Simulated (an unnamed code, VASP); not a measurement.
## HBr in VASP and in the unnamed code

INCAR

```
SYSTEM = HBr
ALGO = Fast
EDIFF = 1E-6
ENCUT = 520
GGA = PS
ISIF = 2
ISMEAR = 0
LASPH = .TRUE.
LCHARG = .FALSE.
LREAL = .FALSE.
LWAVE = .FALSE.
NBANDS = 16
NELM = 100
PREC = Accurate
SIGMA = 0.05
```

KPOINTS

```
k-points
0
G
  6 6 6
  0 0 0
```

The input POSCAR:

```
HBr
1.0
    3.0600000000     -2.7200000000      0.0000000000
    3.0600000000      2.7200000000      0.0000000000
    0.0000000000      0.0000000000      5.6140000000
H Br
2 2
Direct
    0.9250000000      0.0750000000      0.8210000000
    0.0750000000      0.9250000000      0.3210000000
    0.7500000000      0.2500000000      0.0000000000
    0.2500000000      0.7500000000      0.5000000000
```

Input for the unnamed code:

```yaml
crystal:
  lattice:
    - [3.06, -2.72, 0.0]
    - [3.06, 2.72, 0.0]
    - [0.0, 0.0, 5.614]
  atoms:
    - { symbol: H, position: [0.925, 0.075, 0.821] }
    - { symbol: H, position: [0.075, 0.925, 0.321] }
    - { symbol: Br, position: [0.75, 0.25, 0.0] }
    - { symbol: Br, position: [0.25, 0.75, 0.5] }
basis:
  ecutwfc: 420
kpoints:
  mp_grid: { grid: [6, 6, 6] }
hamiltonian:
  xc: pbesol
scf:
  occupations: { method: gaussian, width: 0.05 }
output:
  forces: true
  stress: true
  eigenvalues: true
  write_density: true
  write_potential: true
  elf: true
  volumetric_format: npy
```

Alike in both runs: task single point; functional PBEsol; k mesh 6 × 6 × 6; occupations gaussian, width 0.05 eV; no spin polarisation.

|  | VASP | unnamed code |
| --- | --- | --- |
| version | VASP 6.6.1 | unnamed code |
| potentials or method | VASP PAW PBE potentials, release 64 (H, Br) | scalar-relativistic, plane waves, PAW |
| plane-wave cutoff (eV) | 520 | 420 |
| valence electrons in the cell | 16 | 16 |

```tsv
	VASP	unnamed code	unnamed code less VASP
gap on the k mesh at the Fermi level (eV)	4.62	4.62	+0.005
least direct gap on the mesh (eV)	4.62	4.62	+0.005
pressure (GPa)	2.7	2.7	-0.01
largest component of the traceless stress (GPa)	2.50	2.46	-0.045
rms of the force components (eV/Å)	1.042	1.025	-0.0170
```

Atom by atom the forces differ by 0.017 eV/Å (rms over components).

Caveats: the PAW data sets were made with another functional, which shifts forces and pressure a little (VASP). Expect the measured gap to be larger: semilocal functionals such as PBEsol lack the derivative discontinuity. A k mesh can miss the band edges.

Run times:

- unnamed code: 8.2 s of wall time on 1 thread of an Arm Neoverse V1, started by `dft run input.yaml --threads 1 --pin off --max-ram 2560MiB --backend cpu --events-out ev --progress --plain --runs-dir out`.

Each time is that of a single run on a shared host, so it is rough. A time includes anything else that the run computed. The unnamed code was a development build.
